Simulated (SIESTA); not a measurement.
ZrGeSb:

```
CELL_PARAMETERS angstrom
3.82163 0.00000 0.00000
0.00000 3.82163 0.00000
0.00000 0.00000 8.71515
ATOMIC_POSITIONS crystal
Sb 0.00000 0.50000 0.38833
Sb 0.50000 0.00000 0.61167
Zr 0.00000 0.50000 0.75059
Zr 0.50000 0.00000 0.24941
Ge 0.00000 0.00000 0.00000
Ge 0.50000 0.50000 0.00000
```

The cell comes from a database or a generator and needn't be the stable form of this composition.

- Program: SIESTA 5.4.2
- Task: single point
- Functional: PBE
- Potentials or basis: PseudoDojo 0.4 standard (PBE files)
- Basis: DZP (energy shift 0.003 Ry; two zetas on semicore shells)
- Grid cutoff: 800 Ry
- Energy shift: 0.003 Ry
- k mesh: 7 × 7 × 3
- Occupations: fermi-dirac, width 0.05 eV
- Spin: no spin polarisation

On this cell: pressure 2.2 GPa; largest force under 0.003 eV/Å; band gap on the k mesh none (metal or under the smearing width).

The same run follows on a disturbed copy (atoms moved at random, drawn with an rms of 0.05 Å):

```
CELL_PARAMETERS angstrom
3.82163 0.00000 0.00000
0.00000 3.82163 0.00000
0.00000 0.00000 8.71515
ATOMIC_POSITIONS crystal
Sb 0.99416 0.50523 0.38332
Sb 0.49821 0.99410 0.61178
Zr 0.99959 0.50135 0.75162
Zr 0.49429 0.01160 0.24534
Ge 0.99451 0.99275 0.99634
Ge 0.48855 0.49828 0.00084
```

Problem. What changes?

Solution. The energy (extrapolated to zero smearing) moves by +4.9 meV/atom; pressure 2.4 GPa; largest force 0.465 eV/Å; band gap on the k mesh none (metal or under the smearing width).

Forces on the atoms (eV/Å):
```
Sb   0.033  0.122  0.214
Sb   0.008  0.240 -0.142
Zr  -0.141 -0.194 -0.323
Zr   0.012 -0.376  0.273
Ge  -0.071  0.175  0.114
Ge   0.157  0.034 -0.135
```

Stress tensor (GPa, compression positive):
```
 2.70 -0.06  0.11
-0.06  3.04 -0.06
 0.11 -0.06  1.61
```

Caveats: the basis of atomic orbitals isn't converged, which shifts pressures, moduli and gaps.

Of two timed runs behind this (PBE single point; inputs of 6 atoms), the shorter took 3.9 min of wall time and the longer 4.1 min, on one thread of Arm Neoverse V2. Launch command of the longer: `siesta < ZrGeSb.fdf > ZrGeSb.out 2>&1`. The hosts were shared, so the times are rough.
